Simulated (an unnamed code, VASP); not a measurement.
Given: the input of a run of the unnamed code on Ti2C.

The input input.yaml:

```yaml
crystal:
  lattice:
    - [1.5303576132, 0.8835523799, 4.7814616989]
    - [-1.5303576132, 0.8835523799, 4.7814616989]
    - [0.0, -1.7671047599, 4.7814616989]
  atoms:
    - { symbol: Ti, position: [0.75450217, 0.75450217, 0.75450217] }
    - { symbol: Ti, position: [0.24549783, 0.24549783, 0.24549783] }
    - { symbol: C, position: [0.5, 0.5, 0.5] }
hamiltonian:
  xc: pbe
  pseudopotentials: { kind: paw }
kpoints:
  mp_grid: { grid: [10, 10, 10] }
scf:
  occupations: { method: fermi_dirac, width: 0.05 }
output:
  forces: true
  stress: true
  eigenvalues: true
```

Potentials or basis: unnamed-code PAW.

Launch:

```bash
$ dft run input.yaml --threads 2 --pin off --max-ram 5120MiB --backend cpu --events-out ev --progress --plain --runs-dir out
```

Set up the same calculation for VASP 6.6.1. Potentials there: VASP PAW PBE potentials, release 64 (Ti_sv, C).

As run (the cutoff follows the program's own potentials):

File INCAR:

```
  PREC = Accurate
  ENCUT = 520
  EDIFF = 1E-7
  ISMEAR = -1
  SIGMA = 0.05
  LREAL = F
  LASPH = T
  NELM = 100
  ALGO = Normal
  ISIF = 2
  LWAVE = F
  LCHARG = F
  GGA = PE
  NBANDS = 21
```

The input KPOINTS:

```
regular mesh
0
Gamma
  10 10 10
```

POSCAR

```
Ti2C
1.0
    1.5303576132      0.8835523799      4.7814616989
   -1.5303576132      0.8835523799      4.7814616989
    0.0000000000     -1.7671047599      4.7814616989
Ti C
2 1
Direct
    0.7545021700      0.7545021700      0.7545021700
    0.2454978300      0.2454978300      0.2454978300
    0.5000000000      0.5000000000      0.5000000000
```

Potentials or basis: VASP PAW PBE potentials, release 64 (Ti_sv, C).

Launch:

```console
$ cat potpaw_PBE.64/Ti_sv/POTCAR potpaw_PBE.64/C/POTCAR > POTCAR
$ mpirun -np 1 vasp_std > vasp.out
```

Both were run:

|  | VASP | unnamed code | unnamed code less VASP |
| --- | --- | --- | --- |
| gap on the k mesh at the Fermi level (eV) | none | none | - |
| pressure (GPa) | 4.6 | 4.5 | -0.11 |
| largest component of the traceless stress (GPa) | 0.09 | 0.12 | +0.032 |
| rms of the force components (eV/Å) | 0.125 | 0.111 | -0.0141 |

Atom by atom the forces differ by 0.014 eV/Å (rms over components). A gap of «none» marks a metal or a gap that the smearing closes.

Run times:

- unnamed code: 1.9 s of wall time on 2 threads of an Arm Neoverse V2, started by `dft run input.yaml --threads 2 --pin off --max-ram 5120MiB --backend cpu --events-out ev --progress --plain --runs-dir out`.

Each time is that of a single run on a shared host, so it is rough. A time includes anything else that the run computed. The unnamed code was a development build. These times show the scale of the cost.
